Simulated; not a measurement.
# F interstitial in K2S, part 2 of 4

What does a F interstitial cost in K2S, and how do its neighbours move? It is set in a cell of 48 host atoms, in the charges 0, -1.

DFT PBE, scalar-relativistic, plane waves, PAW.

## 6. Dielectric tensors of the host

input.yaml reads:

```yaml
crystal:
  lattice:
    - [0.0, 3.7310385647, 3.7310385647]
    - [3.7310385647, 0.0, 3.7310385647]
    - [3.7310385647, 3.7310385647, 0.0]
  atoms:
    - { symbol: K, position: [0.75, 0.75, 0.75] }
    - { symbol: K, position: [0.25, 0.25, 0.25] }
    - { symbol: S, position: [0.0, 0.0, 0.0] }
basis:
  ecutwfc: 420
kpoints:
  mp_grid: { grid: [6, 6, 6] }
hamiltonian:
  xc: pbe
scf:
  occupations: { method: fixed }
output: {}
phonons:
  method: dfpt
  dielectric: true
  rigid_motions: translations
```

Run with:

```console
dft run input.yaml --threads 4 --pin off --max-ram 6144MiB --backend cpu --events-out ev --progress --plain --runs-dir out
```

Standard output:

```text
Warning: RAYON_NUM_THREADS=4 ignored (pool sized by the plan → 4); use --threads N
Engine: dft, aarch64-unknown-linux-gnu
Pseudopotentials: kind: paw
Pseudopotential: K, paw, valence charge 9, recommended cutoff 420 eV (normal), K.paw
Pseudopotential: S, paw, valence charge 6, recommended cutoff 420 eV (normal), S.paw
Functional definition: PBE
  parameter kappa = 0.804
  parameter beta = 0.06672455060314922
  exchange = pbe_x(kappa = kappa, mu = beta*pi^2/3)
  correlation = pbe_c(beta = beta)
Crystal: 3 atoms, lattice volume = 103.877 Å³
Basis set: ecut = 420 eV, 2085 PW (Γ), exchange–correlation on 72×72×72 points (8 copies of the dense FFT grid, shifted against one another)
Bands: 16, of which v1, the nominal top of the filled ones, is band 12 counted from 1 (11 counted from 0)
Symmetry: 48 space group operations
k-points: 46 of 216 (irreducible under 4 space group operations, time reversal used)
Non-local potential: K, projectors of the file, l = 0: 3, l = 1: 2, l = 2: 2
Non-local potential: S, projectors of the file, l = 0: 2, l = 1: 2, l = 2: 2
PAW form: soft (Blöchl's): semilocal exchange-correlation on the pseudo side does not see the compensation charge
PAW one-centre angular grid: K, 110 points (default); XC on 64 Gauss nodes
PAW one-centre angular grid: S, 110 points (default); XC on 64 Gauss nodes
Initial density: superposition of atomic densities (neutral atoms: chi_scale 0, normalization atom), corrected by the library's trained network
Initial wavefunctions: pseudopotential atomic-orbital guess
Functional: x = pbe(κ = 0.804, μ = 0.2195149727645171), c = pbe(β = 0.06672455060314922)
SCF iter   1: F=—  HF=-3980.860385 eV  |F-HF|=—  |Δ(HF+E_count)|=         —  Δρ=5.22e-4  dr2=6.35e-4  ethr=1.77e-3  ⟨swp⟩=4.8  Hψ=3364  notcnv=0  defer=76
preconditioner: auto → none  [insulator: Δε(μ)=2.339 eV  Ē_g=14.011 eV  n_scr=14 (ndim 8)  ℏωp=16.3 eV  f_vac=0.139  ε∞_Penn≈2.4]
SCF iter   2: F=—  HF=-3980.859509 eV  |F-HF|=—  |Δ(HF+E_count)|=   8.76e-4  Δρ=4.25e-4  dr2=3.18e-4  ethr=2.65e-6  ⟨swp⟩=2.3  Hψ=1762  notcnv=0  defer=87
SCF iter   3: F=—  HF=-3980.859441 eV  |F-HF|=—  |Δ(HF+E_count)|=   6.81e-5  Δρ=1.36e-4  dr2=1.72e-5  ethr=1.32e-6  ⟨swp⟩=2.0  Hψ=915  notcnv=0  defer=80
SCF iter   4: F=—  HF=-3980.859470 eV  |F-HF|=—  |Δ(HF+E_count)|=   2.94e-5  Δρ=7.89e-5  dr2=9.46e-6  ethr=7.15e-8  ⟨swp⟩=3.0  Hψ=1357  notcnv=0  defer=83
SCF iter   5: F=—  HF=-3980.859469 eV  |F-HF|=—  |Δ(HF+E_count)|=   1.29e-6  Δρ=3.23e-5  dr2=1.43e-6  ethr=3.94e-8  ⟨swp⟩=2.0  Hψ=861  notcnv=0  defer=2
SCF iter   6: F=—  HF=-3980.859468 eV  |F-HF|=—  |Δ(HF+E_count)|=   7.30e-7  Δρ=1.94e-6  dr2=5.06e-9  ethr=5.96e-9  ⟨swp⟩=2.0  Hψ=920  notcnv=0
SCF iter   7: F=—  HF=-3980.859468 eV  |F-HF|=—  |Δ(HF+E_count)|=  5.18e-11  Δρ=4.52e-7  dr2=3.47e-10  ethr=2.11e-11  ⟨swp⟩=2.9  Hψ=1256  notcnv=0
SCF iter   8: F=-3980.859468 eV  HF=-3980.859468 eV  |F-HF|=1.68e-11  |Δ(HF+E_count)|=  4.55e-13  Δρ=1.48e-7  dr2=2.73e-11  ethr=1.00e-12  ⟨swp⟩=8.1  Hψ=4350  notcnv=0
SCF 1 converged in 8 iterations: F = -3980.859468 eV  dr2 = 2.73e-11
NSCF: frozen V_eff on 2 k-points
DFPT response loops at Γ: preconditioner auto → none (the input reference at scf.mixing.eps_inf says where Resta's filter doesn't serve); β = 0.50; Broyden in place of MSR1
── the response to a field inside a basis, on 6×6×6 k-points: an SCF that follows is theirs, and a resumed run solves both again ──
Bands: 13, of which v1, the nominal top of the filled ones, is band 12 counted from 1 (11 counted from 0)
k-points: 28 of 216 (irreducible under 12 space group operations)
[... 2 lines left out ...]
Eigensolver: Dense (28 Hₖ)
[... 3 lines left out ...]
SCF 1 converged in 2 iterations: F = -3980.856530 eV  dr2 = 7.77e-8
DFPT response loops at Γ: mixed as the last ones told, above
SCF converged after 8 iterations
Free energy (F): -3980.859468 eV
Harris-Foulkes:  -3980.859468 eV  (|F-HF|=1.68e-11)
Internal energy: -3980.859468 eV  (E = F + TS)
E sigma→0 (E₀):  -3980.859468 eV
Fermi energy:    2.471369 eV
--- Per-component energies (eV) ---
  E_band       = -231.007004
  E_kinetic    = 615.476405
  E_local      = -1389.513533  (includes V_loc(G=0)·N_el)
  E_nonlocal   = 53.676355
  E_hartree    = 485.278727
  E_xc         = -368.442604
  E_vxc        = -418.493325  (∫ρ·V_xc dr)
  E_paw        = -2163.974035  (= ΣΔE_a)
  E_vpaw       = -62.710425  (= ΣTr[D̂ρ^β])
  E_aug_tail   = -0.000005  (compensation charges beyond the density's cutoff)
  E_ewald      = -1213.360778
  E_smearing   = -0.000000  (= −TS)
  E_closure    = -0.000000  (closes the sum)
  Σ components = -3980.859468   (vs F -3980.859468, Δ=0.00e0)
--- Band table (eV; the first three rows and the last of 46) ---
  k-point 0: bands = ["-26.7896", "-26.7146", "-10.3767", "-10.3767", "-10.3767", "-10.1540", "-10.1540", "-10.1540", "-7.1229", "2.2953", "2.2953", "2.2953", "4.7944", "7.9290", "7.9290", "9.8537"]
  k-point 1: bands = ["-26.7844", "-26.7195", "-10.3707", "-10.3636", "-10.3636", "-10.1922", "-10.1707", "-10.1707", "-7.0754", "2.1205", "2.3247", "2.3247", "5.3306", "7.9641", "7.9641", "9.3096"]
  k-point 2: bands = ["-26.7702", "-26.7328", "-10.3618", "-10.3266", "-10.3266", "-10.2618", "-10.2150", "-10.2150", "-6.9856", "1.9224", "2.3839", "2.3839", "6.3376", "8.1158", "8.1158", "8.3233"]
  k-point 45: bands = ["-26.7510", "-26.7510", "-10.5066", "-10.4333", "-10.2823", "-10.2801", "-10.1301", "-10.1268", "-6.9102", "2.0399", "2.1741", "2.4464", "6.3544", "8.0286", "8.2872", "8.7931"]
--- Phonons (Γ-DFPT): 2 representative perturbations + reference, on 46 of 216 k-points (Σ response iterations 6) ---
  k mesh reduced under 4 symmetry operations, with k and −k counted as one. Each operation leaves every solved perturbation unchanged. A smaller set is not considered because the run solves the response to a homogeneous field
  ASR residual: 2.580e-4 → 0.000e0 eV/Å²; symmetrization residual: 1.433e-6 eV/Å²
  ASR residual per site (eV/Å²): 2.08e-5 2.08e-5 2.58e-4
  Γ frequencies (cm⁻¹): 0.00 0.00 0.00 122.98 122.98 122.98 155.56 155.56 155.56
  ε∞ (high-frequency dielectric tensor):
        3.095234    -0.000000    -0.000000
       -0.000000     3.095234    -0.000000
       -0.000000    -0.000000     3.095234
  ε⁰ (static dielectric tensor: ions relaxed, cell fixed):
        6.383143     0.000000    -0.000000
        0.000000     6.383143     0.000000
       -0.000000     0.000000     6.383143
  ε⁰ − ε∞ (ionic part):
        3.287909     0.000000    -0.000000
        0.000000     3.287909     0.000000
       -0.000000     0.000000     3.287909
  softest optical mode at Γ: 122.98 cm⁻¹; the repairs (sum rule, projections) moved no ω² at Γ by more than (1.52 cm⁻¹)²
  Born effective charges Z* (e; rows j = field, columns β = displacement):
    site 0:
         0.97709    0.00000   -0.00000
        -0.00000    0.97709    0.00000
        -0.00000    0.00000    0.97709
    site 1:
         0.97709    0.00000    0.00000
         0.00000    0.97709    0.00000
        -0.00000   -0.00000    0.97709
    site 2:
        -1.95419   -0.00000    0.00000
         0.00000   -1.95419   -0.00000
         0.00000    0.00000   -1.95419
  Z* charge neutrality: 6.494e-4 e pre-enforcement
  solved inside a basis spanned on kpoints, on 6×6×6 k-points, its susceptibility summed on 10×10×10: ε∞ is read to err by 6.7e-3, Z* by 9.8e-3 e (field_mesh: kpoints solves on kpoints); Z* is corrected for what the basis lacks
  optical modes at Γ without the LO–TO term, one row a degenerate level:
      ω (cm⁻¹)  modes    IR ((D/Å)²/amu)
        122.98      3             0.0000
        155.56      3            11.6244
  optical modes at Γ + LO–TO along q̂ = [1.0000, 0.0000, 0.0000]:
      ω (cm⁻¹)  modes    IR ((D/Å)²/amu)
        122.98      3             0.0000
        155.56      2             7.7496
        223.39      1             3.8748
  optical modes at Γ + LO–TO along q̂ = [0.0000, 1.0000, 0.0000]:
      ω (cm⁻¹)  modes    IR ((D/Å)²/amu)
        122.98      3             0.0000
        155.56      2             7.7496
        223.39      1             3.8748
  optical modes at Γ + LO–TO along q̂ = [0.0000, 0.0000, 1.0000]:
      ω (cm⁻¹)  modes    IR ((D/Å)²/amu)
        122.98      3             0.0000
        155.56      2             7.7496
        223.39      1             3.8748
```

Wall time 18 s (4 threads of Arm Neoverse V1, shared host); peak memory 0.65 GiB.

The static tensor (mean 6.38) goes into the defect inputs, where it screens the image charges.

## 7. The perfect supercell

input.yaml reads:

```yaml
crystal:
  lattice:
    - [7.4620771295, 7.4620771295, 7.4620771295]
    - [-7.4620771295, 7.4620771295, -7.4620771295]
    - [-7.4620771295, -7.4620771295, 7.4620771295]
  atoms:
    - { symbol: K, position: [0.75, 0.0, 0.0] }
    - { symbol: K, position: [0.75, 0.75, 0.25] }
    - { symbol: K, position: [0.0, 0.75, 0.0] }
    - { symbol: K, position: [0.75, 0.5, 0.5] }
    - { symbol: K, position: [0.0, 0.5, 0.25] }
    - { symbol: K, position: [0.25, 0.5, 0.0] }
    - { symbol: K, position: [0.75, 0.25, 0.75] }
    - { symbol: K, position: [0.0, 0.25, 0.5] }
    - { symbol: K, position: [0.25, 0.25, 0.25] }
    - { symbol: K, position: [0.5, 0.25, 0.0] }
    - { symbol: K, position: [0.0, 0.0, 0.75] }
    - { symbol: K, position: [0.25, 0.0, 0.5] }
    - { symbol: K, position: [0.5, 0.0, 0.25] }
    - { symbol: K, position: [0.25, 0.75, 0.75] }
    - { symbol: K, position: [0.5, 0.75, 0.5] }
    - { symbol: K, position: [0.5, 0.5, 0.75] }
    - { symbol: K, position: [0.25, 0.0, 0.0] }
    - { symbol: K, position: [0.25, 0.75, 0.25] }
    - { symbol: K, position: [0.5, 0.75, 0.0] }
    - { symbol: K, position: [0.25, 0.5, 0.5] }
    - { symbol: K, position: [0.5, 0.5, 0.25] }
    - { symbol: K, position: [0.75, 0.5, 0.0] }
    - { symbol: K, position: [0.25, 0.25, 0.75] }
    - { symbol: K, position: [0.5, 0.25, 0.5] }
    - { symbol: K, position: [0.75, 0.25, 0.25] }
    - { symbol: K, position: [0.0, 0.25, 0.0] }
    - { symbol: K, position: [0.5, 0.0, 0.75] }
    - { symbol: K, position: [0.75, 0.0, 0.5] }
    - { symbol: K, position: [0.0, 0.0, 0.25] }
    - { symbol: K, position: [0.75, 0.75, 0.75] }
    - { symbol: K, position: [0.0, 0.75, 0.5] }
    - { symbol: K, position: [0.0, 0.5, 0.75] }
    - { symbol: S, position: [0.5, 0.75, 0.75] }
    - { symbol: S, position: [0.5, 0.5, 0.0] }
    - { symbol: S, position: [0.75, 0.5, 0.75] }
    - { symbol: S, position: [0.5, 0.25, 0.25] }
    - { symbol: S, position: [0.75, 0.25, 0.0] }
    - { symbol: S, position: [0.0, 0.25, 0.75] }
    - { symbol: S, position: [0.5, 0.0, 0.5] }
    - { symbol: S, position: [0.75, 0.0, 0.25] }
    - { symbol: S, position: [0.0, 0.0, 0.0] }
    - { symbol: S, position: [0.25, 0.0, 0.75] }
    - { symbol: S, position: [0.75, 0.75, 0.5] }
    - { symbol: S, position: [0.0, 0.75, 0.25] }
    - { symbol: S, position: [0.25, 0.75, 0.0] }
    - { symbol: S, position: [0.0, 0.5, 0.5] }
    - { symbol: S, position: [0.25, 0.5, 0.25] }
    - { symbol: S, position: [0.25, 0.25, 0.5] }
basis:
  ecutwfc: 420
  xc_grid: 2
kpoints:
  mp_grid: { grid: [2, 2, 2], shift: [0.5, 0.5, 0.5] }
hamiltonian:
  xc: pbe
scf:
  occupations: { method: gaussian, width: 0.01 }
output:
  forces: true
  stress: true
  eigenvalues: true
  write_density: true
  write_potential: true
  elf: true
  volumetric_format: npy
```

Run with:

```console
dft run input.yaml --threads 4 --pin off --max-ram 6144MiB --backend cpu --events-out ev --progress --plain --runs-dir out
```

Standard output, shortened:

```text
Warning: RAYON_NUM_THREADS=4 ignored (pool sized by the plan → 4); use --threads N
[...]
[... 4 set-up lines as earlier in the session ...]
[...]
Crystal: 48 atoms, lattice volume = 1662.031 Å³
[...]
  atom   4  K     -0.00000000    -0.00000000     0.00000000
  atom   5  K      0.00000000    -0.00000000    -0.00000000
  atom   6  K      0.00000000    -0.00000000    -0.00000000
  atom   7  K     -0.00000000    -0.00000000     0.00000000
  atom   8  K     -0.00000000    -0.00000000    -0.00000000
[...]
--- Stress (GPa, compression-positive) ---
        0.005812      -0.000000      -0.000000
        0.000000       0.005812       0.000000
        0.000000      -0.000000       0.005812
  P = ⅓ Tr σ = 0.0058 GPa (0.058 kbar)
--- Band table (eV) ---
[...]
```

Run time: 24 s. Hardware: 4 threads of Arm Neoverse V1, shared host; peak memory 3.7 GiB.

Density in a lattice plane of the grid's cell (edges 12.92 and 12.92 Å, at 0.000 of the third edge), which holds K and S.

Values in e/Å³, 12 rows by 12 columns:
```
 0.44  0.07  0.13  0.33  0.04  0.01  0.01  0.01  0.13  0.32  0.04  0.26
 0.31  0.13  0.06  0.43  0.26  0.03  0.30  0.12  0.01  0.01  0.01  0.04
 4.14  0.33  0.43  0.10  0.43  0.30  4.17  0.30  0.01  0.00  0.01  0.32
 0.33  0.04  0.26  0.43  0.07  0.12  0.33  0.04  0.01  0.01  0.01  0.13
 0.01  0.01  0.03  0.30  0.12  0.06  0.42  0.25  0.04  0.30  0.12  0.01
 0.00  0.01  0.30  4.17  0.33  0.42  0.15  0.42  0.33  4.17  0.30  0.01
 0.01  0.01  0.12  0.30  0.04  0.25  0.42  0.06  0.12  0.30  0.03  0.01
 0.33  0.13  0.01  0.01  0.01  0.04  0.33  0.12  0.07  0.43  0.26  0.04
 4.14  0.32  0.01  0.00  0.01  0.30  4.17  0.30  0.43  0.10  0.43  0.33
 0.31  0.04  0.01  0.01  0.01  0.12  0.30  0.03  0.26  0.43  0.06  0.13
 0.44  0.26  0.04  0.32  0.13  0.01  0.01  0.01  0.04  0.33  0.13  0.07
-0.04  0.44  0.31  4.14  0.33  0.01  0.00  0.01  0.33  4.14  0.31  0.44
```
Columns run along the first of these edges and rows up along the second, over one cell in 12 and 12 even steps from the bottom left corner. Atoms in the plane (fractional): K at (0.75, 0.00), K at (0.00, 0.75), K at (0.25, 0.50), K at (0.50, 0.25), K at (0.25, 0.00), K at (0.50, 0.75), K at (0.75, 0.50), K at (0.00, 0.25), S at (0.50, 0.50), S at (0.75, 0.25), S at (0.00, 0.00), S at (0.25, 0.75).

ELF in the same plane.

Ten even steps from '0' (0.00) to '9' (0.88):
```
997069971000000079980699
741012102310000014301688
121014888610341000001320
996079999608997000000008
694297079249697000000079
980699897069970000000079
301689841012102310000014
001320020014898610341000
000007996079899608997000
000079694297079249697000
000079980699897069970000
000014301689841002002310
341000001320121014898610
997000000007996079899608
697000000079694297079249
980000000079980699997069
102310000014301688841012
788610341000001320121014
999608997000000017996079
079249697000000079694297
```
Columns run along the first of these edges and rows up along the second, over one cell in 24 and 20 even steps from the bottom left corner. Atoms in the plane (fractional): K at (0.75, 0.00), K at (0.00, 0.75), K at (0.25, 0.50), K at (0.50, 0.25), K at (0.25, 0.00), K at (0.50, 0.75), K at (0.75, 0.50), K at (0.00, 0.25), S at (0.50, 0.50), S at (0.75, 0.25), S at (0.00, 0.00), S at (0.25, 0.75).

Both are smooth fields of the valence electrons: close to the nuclei they are not physical.

Maxima of ELF outside the ion cores: 0.87 in the shell around S, 0.9 Å from S.

## 8. A run with other settings

input.yaml, as its differences from that of step 7:

```diff
@@ -58,3 +58,3 @@
 kpoints:
-  mp_grid: { grid: [2, 2, 2], shift: [0.5, 0.5, 0.5] }
+  mp_grid: { grid: [1, 1, 1], shift: [0.5, 0.5, 0.5] }
 hamiltonian:
@@ -65,7 +65,3 @@
   forces: true
+  eigenvalues: true
   stress: true
-  eigenvalues: true
-  write_density: true
-  write_potential: true
-  elf: true
-  volumetric_format: npy
```

Run with:

```console
dft run input.yaml --threads 4 --pin off --max-ram 6144MiB --backend cpu --events-out ev --progress --plain --runs-dir out
```

Standard output, shortened:

```text
Warning: RAYON_NUM_THREADS=4 ignored (pool sized by the plan → 4); use --threads N
[...]
[... 4 set-up lines as earlier in the session ...]
[...]
Crystal: 48 atoms, lattice volume = 1662.031 Å³
[...]
  atom   4  K      0.00000000     0.00000000    -0.00000000
  atom   5  K      0.00000000     0.00000000    -0.00000000
  atom   6  K      0.00000000    -0.00000000    -0.00000000
  atom   7  K     -0.00000000    -0.00000000     0.00000000
  atom   8  K      0.00000000    -0.00000000    -0.00000000
[...]
--- Stress (GPa, compression-positive) ---
        0.010704       0.000000      -0.000000
        0.000000       0.010704      -0.000000
       -0.000000      -0.000000       0.010704
  P = ⅓ Tr σ = 0.0107 GPa (0.107 kbar)
--- Band table (eV) ---
[...]
```

It took 8.7 s on 4 threads of Arm Neoverse V1, shared host; peak memory 2.3 GiB.

## 9. Checking the result

The program finished normally. Convergence says nothing about whether the input makes sense.

The suspect setting: kpoints.mp_grid.grid is [1, 1, 1]. 

To undo it: set kpoints.mp_grid.grid to [2, 2, 2].

```
    run     ending  energy change  pressure (GPa)  gap (eV)  force (eV/Å)  cycles   time
 step 7  converged              0             0.0      2.75          0.00       7   24 s
altered  converged  -0.4 meV/atom             0.0      3.62          0.00       7  8.7 s
```

Changing the k-point mesh moves the energy by -0.4 meV/atom, and the gap on the mesh goes from 2.75 to 3.62 eV. The energy is not variational in the mesh, so the sign tells nothing. A gap read on a mesh depends on which points the mesh holds, and a coarse mesh shifts the density too.

The supercell's rows, in vectors of the relaxed cell: 1 1 1; 1 -3 1; 1 1 -3.

## 10. Making the defect

The extra atom is put at (0.500, 0.000, 0.000) of the supercell, the middle of a void of radius 3.23 Å. The other atoms start on their ideal sites. Its neighbours are 8 K at 3.23 Å.

[end of part 2 of 4]
